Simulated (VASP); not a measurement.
Input of a VASP 6.6.1 run:

The input INCAR:

```
  PREC = Accurate
  ENCUT = 520
  EDIFF = 1E-6
  ISMEAR = 0
  SIGMA = 0.02
  LREAL = F
  LASPH = T
  NELM = 100
  ALGO = Fast
  ISIF = 2
  LWAVE = F
  LCHARG = F
  GGA = PE
  NBANDS = 46
```

File KPOINTS:

```
regular mesh
0
Gamma
  6 6 6
```

POSCAR

```
AuBr
1.0
   -3.7277208594      3.7277208594      4.6639468012
    3.7277208594     -3.7277208594      4.6639468012
    3.7277208594      3.7277208594     -4.6639468012
Au Br
4 4
Direct
    0.8750000000      0.1250000000      0.7500000000
    0.8750000000      0.6250000000      0.7500000000
    0.3750000000      0.1250000000      0.2500000000
    0.8750000000      0.1250000000      0.2500000000
    0.2936183073      0.2936183073      0.0000000000
    0.0436183073      0.5436183073      0.5000000000
    0.4563816927      0.9563816927      0.5000000000
    0.7063816927      0.7063816927      0.0000000000
```

Potentials or basis: VASP PAW PBE potentials, release 64 (Au, Br).

Run with:

```console
$ cat potpaw_PBE.64/Au/POTCAR potpaw_PBE.64/Br/POTCAR > POTCAR
$ mpirun -np 1 vasp_std > vasp.out
```

Problem. What does it give for the band gap on the k mesh?

Solution. 2.07 eV, direct.

Problem. Estimate the pressure.

Solution. 0.0 GPa.

Caveat: spin-orbit coupling is left out, which moves the levels of the heavy elements. As with any semilocal functional, this PBE gap is likely too small.

The PBE single point behind this (8 atoms in its input) took 6.1 min on one MPI rank of Intel Xeon Platinum 8488C (Sapphire Rapids). The host was shared with other jobs.
